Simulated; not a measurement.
## Does relaxation matter for the field gradients of K2Ca2C3O9?

Start: a measured structure from the Crystallography Open Database (COD), atoms as given.

Space group R3:H (No. 146); a = 13.0100, c = 8.6150 Å, γ = 120.00°.

```csv
site,Wyckoff,site symmetry,x,y,z
K1,3a,3.,0.0000,0.0000,0.8722
K2,9b,1,0.2501,0.8961,0.4504
Ca5,3a,3.,0.0000,0.0000,0.4455
Ca6,9b,1,0.9350,0.7254,0.2352
C9,9b,1,0.8045,0.9958,0.6110
C12,9b,1,0.4742,0.1921,0.4604
O15,9b,1,0.7269,0.0010,0.6979
O18,9b,1,0.0828,0.1628,0.6367
O21,9b,1,0.9298,0.7809,0.4985
O24,9b,1,0.6292,0.5369,0.4290
O27,9b,1,0.4564,0.2532,0.3582
O30,9b,1,0.0962,0.9354,0.2628
```

One atom of each set is listed; the run and its k-mesh use a cell of 32 atoms with edges of 8.04, 8.04, 8.04 Å.

Computed with an electronic-structure code: DFT, PBE, plane waves and PAW, scalar-relativistic, 420 eV cutoff, Γ-centred 3×3×3 k-points, Fermi–Dirac smearing 0.02 eV.

The largest force at the start is 1.9 eV/Å. Relaxing the ions at fixed cell moves them by 0.054 Å at most (atom 15, O) and 0.032 Å rms.

```csv
site,moved (Å),first shell before,first shell after,V_zz before (10²¹ V/m²),η before
K1,0.018,6 O at 2.73–2.74 Å,6 O at 2.72–2.73 Å,-0.54,0.00
K2,0.038,7 O at 2.68–3.05 Å; also 1 C at 3.02 Å,"7 O at 2.67–3.05 Å; also 3 C at 3.02–3.36 Å, 1 O at 3.46 Å",-1.74,0.64
Ca6,0.027,7 O at 2.37–2.61 Å,7 O at 2.37–2.59 Å,1.73,0.95
C9,0.032,3 O at 1.27–1.29 Å,3 O at 1.29–1.30 Å,2.54,0.15
C12,0.026,3 O at 1.26–1.28 Å,3 O at 1.29–1.30 Å,2.69,0.06
O15,0.054,1 C at 1.29 Å,1 C at 1.30 Å,11.31,0.93
O18,0.007,1 C at 1.27 Å,1 C at 1.29 Å,-11.59,0.88
O24,0.026,1 C at 1.26 Å,1 C at 1.29 Å,-11.10,0.90
O27,0.037,1 C at 1.28 Å,1 C at 1.29 Å,11.27,0.92
O30,0.022,1 C at 1.28 Å,1 C at 1.30 Å,11.12,0.96
```

Q: What are V_zz and η after the relaxation?

A: 

| site | V_zz after | η after | change of V_zz |
| --- | --- | --- | --- |
| K1 | -0.46 | 0.00 | +0.08 |
| K2 | -1.80 | 0.67 | -0.06 |
| Ca6 | 1.77 | 0.72 | +0.04 |
| C9 | 2.48 | 0.16 | -0.06 |
| C12 | 2.61 | 0.06 | -0.08 |
| O15 | 11.78 | 0.88 | +0.47 |
| O18 | -11.72 | 0.93 | -0.13 |
| O24 | -11.46 | 1.00 | -0.36 |
| O27 | 11.59 | 0.91 | +0.32 |
| O30 | 11.63 | 0.90 | +0.51 |

The largest change of V_zz is on O30, from 11.12 to 11.63. The whole tensor moves most on O24, by 0.88 along its most changed direction. In per cent, |V_zz| changes by -15 to +3 on K, +3 on Ca, -3 to -2 on C, +1 to +5 on O (all sites that start above 0.5). Where |V_zz| stays above 0.1, η moves most on Ca6, from 0.95 to 0.72. The table leaves out 2 of the 12 sites, with |V_zz| up to 11.85; their tensors move by 0.33 at most along any direction. The statements above cover all sites.

Run times: of two timed runs behind this (inputs of 32 atoms), the shorter took 63 s of wall time and the longer 3.8 min, on one thread of Arm Neoverse V2. Launch command: `dft run input.yaml --threads 1 --pin off --max-ram 3072MiB --backend cpu --events-out ev --progress --plain --runs-dir out`. The hosts were shared, so the times are rough. The program was a development build.
